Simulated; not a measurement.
## What is wrong with this input? (Sc2Al)

The input below was meant for crystalline Sc2Al, with PBE, plane waves and PAW.

```yaml
crystal:
  lattice:
    - [2.5890574231, 0.0, 0.0]
    - [-1.2945287115, 2.2421895003, 0.0]
    - [0.0, 0.0, 3.260482053]
  atoms:
    - { symbol: Sc, position: [0.0, 0.0, 0.0] }
    - { symbol: Sc, position: [0.0, 0.0, 0.5] }
    - { symbol: Sc, position: [0.3333333333, 0.6666666667, 0.75] }
    - { symbol: Sc, position: [0.6666666667, 0.3333333333, 0.25] }
    - { symbol: Al, position: [0.3333333333, 0.6666666667, 0.25] }
    - { symbol: Al, position: [0.6666666667, 0.3333333333, 0.75] }
basis:
  ecutwfc: 420
kpoints:
  mp_grid: { grid: [12, 12, 6] }
hamiltonian:
  xc: pbe
scf:
  occupations: { method: gaussian, width: 0.1 }
  max_iter: 50
output:
  forces: true
  stress: true
  eigenvalues: true
```

Command:

```bash
dft run input.yaml --threads 1 --pin off --max-ram 2560MiB --backend cpu --events-out ev --progress --plain --runs-dir out
```

From the log (HF is the Harris–Foulkes energy, dr2 the density residual in eV):

```text
Pseudopotential: Sc, paw, valence charge 11, recommended cutoff 420 eV (normal)
Pseudopotential: Al, paw, valence charge 3, recommended cutoff 420 eV (normal)
Crystal: 6 atoms, lattice volume = 18.928 Å³
Basis set: ecut = 420 eV, 377 PW (Γ), exchange–correlation on 36×36×48 points (8 copies of the dense FFT grid, shifted against one another)
Bands: 31, of which v1, the nominal top of the filled ones, is band 25 counted from 1 (24 counted from 0)
Symmetry: 24 space group operations
Space group: P63/mmc (ITA 194), of the structure as read, at distance tolerance 2.7e-5 Å
k-points: 76 of 864
Initial density: superposition of atomic densities, corrected by the library's trained network
SCF iter   1: HF=-9386.562411 eV  Δρ=6.35e-1  dr2=4.77e1
SCF iter   2: HF=-9389.747329 eV  Δρ=1.65e-1  dr2=2.39e0
SCF iter   3: HF=-9389.867970 eV  Δρ=1.40e-1  dr2=3.48e0
SCF iter   4: HF=-9389.048205 eV  Δρ=2.46e-2  dr2=2.15e-2
   ...
SCF iter   7: HF=-9389.053859 eV  Δρ=2.30e-4  dr2=7.46e-6
SCF iter   8: HF=-9389.053859 eV  Δρ=3.43e-5  dr2=1.52e-7
SCF iter   9: F=-9389.053861 eV  HF=-9389.053861 eV  Δρ=2.40e-6  dr2=4.58e-10
SCF 1 converged in 9 iterations: F = -9389.053861 eV  dr2 = 4.58e-10
  Residual-converged pass: ⟨swp⟩=1.2  max |occ|·‖R‖ = 6.0e-6 eV (tolerance 6.7e-6 eV) dr2=4.58e-10  dr2_onsite=3.78e-10  max |Δocc| = 2.9e-9
SCF converged after 9 iterations
Free energy (F): -9389.053861 eV
E sigma→0 (E₀):  -9389.047907 eV
Entropy (-TS):   -0.011908 eV (-1.985 meV/atom)
Fermi energy:    61.692891 eV
--- Forces (eV/Å), atoms counted from 1 ---
  atom   1  Sc     0.00000000    -0.00000000     0.00000000
  atom   2  Sc     0.00000000    -0.00000000    -0.00000000
  atom   3  Sc     0.00000000    -0.00000000     0.00000000
  atom   4  Sc    -0.00000000     0.00000000     0.00000000
  atom   5  Al    -0.00000000     0.00000000     0.00000000
  atom   6  Al     0.00000000    -0.00000000     0.00000000
--- Stress (GPa, compression-positive) ---
     3488.682822      -0.000000       0.000000
       -0.000000    3488.682822       0.000000
        0.000000       0.000000    3261.848649
  P = ⅓ Tr σ = 3413.0714 GPa (34130.714 kbar)
```

Task: Which fault does the input hold?
A. A total moment locked at a wrong value
B. Too few SCF iterations allowed
C. A charge on a gapped cell under fixed occupations
D. Lattice vectors converted from bohr twice
E. An unconverged density accepted at the iteration limit

Result: D. Every length is 0.529 of its true value, so the cell is crushed to 15 % of its volume. The cure is the vectors in angstrom.

The change to the input (which also takes the iteration limit of the reference run):

```diff
 crystal:
   lattice:
-    - [2.5890574231, 0.0, 0.0]
-    - [-1.2945287115, 2.2421895003, 0.0]
-    - [0.0, 0.0, 3.260482053]
+    - [4.8926114005, 0.0, 0.0]
+    - [-2.4463057002, 4.2371257637, 0.0]
+    - [0.0, 0.0, 6.16142057]
 scf:
-  max_iter: 50
```

The mended run converges, with a pressure of 0.17 GPa, no gap. The faulty run's energy lay 38.55 eV per atom higher.

The mended run took 19 s on 1 thread of Arm Neoverse V2, on a shared host, peak memory 0.49 GiB.